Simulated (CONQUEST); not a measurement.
**TaS2 under changes of volume**

One of the cells (20.191 Å³/atom); the others are scaled copies at fixed shape and fractional positions:

```
CELL_PARAMETERS angstrom
3.33852 0.00000 0.00000
0.00000 5.78249 0.00000
0.00000 0.00000 12.55107
ATOMIC_POSITIONS crystal
Ta 0.00000 0.00000 0.25000
Ta 0.50000 0.50000 0.25000
Ta 0.00000 0.00000 0.75000
Ta 0.50000 0.50000 0.75000
S 0.00000 0.66667 0.62653
S 0.50000 0.16667 0.62653
S 0.00000 0.33333 0.12653
S 0.50000 0.83333 0.12653
S 0.00000 0.33333 0.37347
S 0.50000 0.83333 0.37347
S 0.00000 0.66667 0.87347
S 0.50000 0.16667 0.87347
```

The cell is a database's computed one.

- Program: CONQUEST 1.3
- Functional: PBE
- Potentials or basis: PseudoDojo NC PBE, SZ, grid of 32 × 60 × 120 points
- k mesh: 8 × 5 × 3
- Occupations: fermi-dirac, width 0.05 eV
- Spin: no spin polarisation

| volume (Å³/atom) | energy over the lowest point (meV/atom) | pressure (GPa) | largest force (eV/Å) |
| --- | --- | --- | --- |
| 18.980 | 156.84 | 20.5 | 2.972 |
| 19.384 | 110.22 | 16.7 | 2.530 |
| 19.788 | 72.73 | 13.1 | 2.113 |
| 20.191 | 43.72 | 10.0 | 1.729 |
| 20.595 | 22.50 | 7.0 | 1.367 |
| 20.999 | ? | ? | ? |
| 21.403 | 0.00 | 2.0 | 0.729 |

**Question.** What does the run at 20.999 Å³/atom give?

**Answer.** Energy over the lowest point 8.19 meV/atom; pressure 4.5 GPa; largest force 1.043 eV/Å.

Worked out: A Birch-Murnaghan fit of order 3 (a polynomial in V^(-2/3)) to the other rows has its minimum at 21.77 Å³/atom, just outside them, with B0 = V·E''(V) = 114 GPa and B' = 4.0 at fixed shape and positions, which overstates the stiffness. It gives 8.05 meV/atom at 20.999 Å³/atom, against the run's 8.19, and -dE/dV = 4.4 GPa, against 4.5.

Energies are extrapolated to zero smearing.

Caveats: the atomic basis is small; this functional lacks dispersion, which binds the layers, so the pressure and a relaxed spacing across them are unreliable; the basis of atomic orbitals isn't converged, which shifts pressures, moduli and gaps; forces of over 1 eV/Å show positions far from the minimum, so gaps and moduli don't describe the material at rest (some runs).

Cost: 7 timed runs behind this (PBE equation of state) needed 42 to 49 s of wall time each (median 44 s), on one thread of Intel Xeon Gold 6455B (Sapphire Rapids). Launch command: `Conquest`. The hosts were shared, so the times are rough.
